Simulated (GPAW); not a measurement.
Runs of GPAW 26.7.0 on KNbO3. Symmetry: P4mm, No. 99, tetragonal system. Conventional cell: a = 3.996 Å, b = 3.996 Å, c = 4.063 Å, α = 90.00°, β = 90.00°, γ = 90.00°. Nb (site symmetry 4mm) is surrounded by 5 O at 1.85 to 2.00 Å. K (site symmetry 4mm) is surrounded by 12 O at 2.79 to 2.91 Å. O (site symmetry 2mm) is surrounded by 2 Nb at 2.00 Å. O (site symmetry 4mm) is surrounded by 1 Nb at 1.85 Å. Measurements of this composition are mostly on another form, of space group No. 38.

```csv
task,level,potentials or basis,spin,cell,k mesh,smearing,maxiter,k mesh for the DOS,dos width,smearing order,eigensolver,other keys,gap on the mesh (eV),pressure (GPa),largest force (eV/Å)
density of states,BEEF-vdW,"GPAW PAW data sets (gpaw-data 1.2.1), pw",off,as given,5 × 5 × 5,fermi-dirac 0.05 eV,150,7 × 7 × 7,0.1 eV,-,-,-,1.81,-,0.13
single point,PBE,"GPAW PAW data sets (gpaw-data 1.2.1), pw",off,as given,7 × 7 × 7,fermi-dirac 0.05 eV,150,-,-,-,-,-,1.66,(a),0.12
density of states,BLYP,"PAW data sets generated in the run's folder for this functional, pw",off,volume scaled by 0.88,6 × 6 × 6,methfessel-paxton 0.025 eV,100,9 × 9 × 9,0.05 eV,1,davidson niter=4,"several, not listed",1.92,35.7,1.58
band structure,RPBE,"the program's PAW data sets (release 1.2.1) made for this functional, pw","collinear, ferromagnetic start, SOC",as given,4 × 4 × 4,fermi-dirac 0.05 eV,150,-,-,-,-,-,1.59,(b),(c)
```

Alike in all rows: cutoff (eV) 800.

Estimate the missing entries.

(a) 2.0; (b) 6.7; (c) 0.07.

Caveats: an odd mesh through Γ misses points on the zone boundary, where band edges often lie (some runs); the PAW data sets were made with another functional, which shifts forces and pressure a little (some runs); this smearing can pin the Fermi level at a band edge (some runs); spin-orbit coupling was added after a scalar SCF, so levels and gaps hold it while energy, forces, pressure and moments don't (some runs); this program's spin-orbit splittings come out too wide for heavy elements (some runs).

A k mesh can miss the band edges, and rows without SOC leave out spin-orbit coupling on Nb.

Timing: 4 timed runs behind this (inputs of 5 atoms) took 1.8 to 5.6 min of wall time each, on one thread of Arm Neoverse V1. Of these: PBE single point, 1.8 min; RPBE band structure, 5.6 min. The times give a sense of scale, and aren't a controlled comparison. The hosts were shared with other jobs, which can slow a run.
